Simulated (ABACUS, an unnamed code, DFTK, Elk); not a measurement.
Fitting the PBE energy curve of LiH

The structure is cubic, space group Fm-3m (No. 225). Conventional cell: a = 4.074 Å, b = 4.074 Å, c = 4.074 Å, α = 90.00°, β = 90.00°, γ = 90.00°. Around Li (site symmetry m-3m) lie 6 H at 2.04 Å. Around H (site symmetry m-3m) lie 6 Li at 2.04 Å.

The cell was scaled at fixed shape and fractions and run with the unnamed code, all-electron LAPW, scalar-relativistic; PBE, k mesh 11 × 11 × 11 on the cell of 2 atoms, fermi-dirac occupations of 0.05 eV, no spin polarisation, no spin-orbit coupling. Energies are those that the program minimises, any entropy of the smearing included.

```csv
V (Å³/atom),energy over the lowest row (meV/atom)
7.9422,0.056
8.1112,0.000
8.2802,0.717
8.4492,2.139
8.6181,4.207
8.7871,?
8.9561,10.060
```

Task: Fit the third-order Birch-Murnaghan form, give V0, B0 and B′, and predict the energy left open.

Result: With y = (V0/V)^(2/3), E = E0 + (9 V0 B0/16) [(y - 1)³ B′ + (y - 1)² (6 - 4y)]. Least squares through the rows shown give V0 = 8.0378 Å³/atom, E0 = -0.075 meV, B0 = 36.23 GPa (1 eV/Å³ = 160.218 GPa) and B′ = 3.31, with a largest miss of 0.002 meV. At V = 8.7871 the form with these constants gives 6.865 meV; the run gave 6.863 meV an atom. Other set-ups at this level, from all their volumes (Å³/atom, GPa): ABACUS, PseudoDojo NC SR 0.4.1 PBE standard, plane waves: V0 8.042, B0 36.3; the unnamed code, unnamed-code PAW (earlier soft set): V0 8.045, B0 36.44; DFTK, PseudoDojo SR PBE 0.4.1 standard (PBE): V0 8.044, B0 36.28; Elk, all-electron APW+lo, large basis: V0 8.039, B0 36.08.

Wall time of the runs with 2 atoms in the input: PBE equation of state in the unnamed code (2 runs), 3.7 to 5.1 s each on one thread. The times give a sense of scale. The hosts were shared, and the unnamed code was a development build.
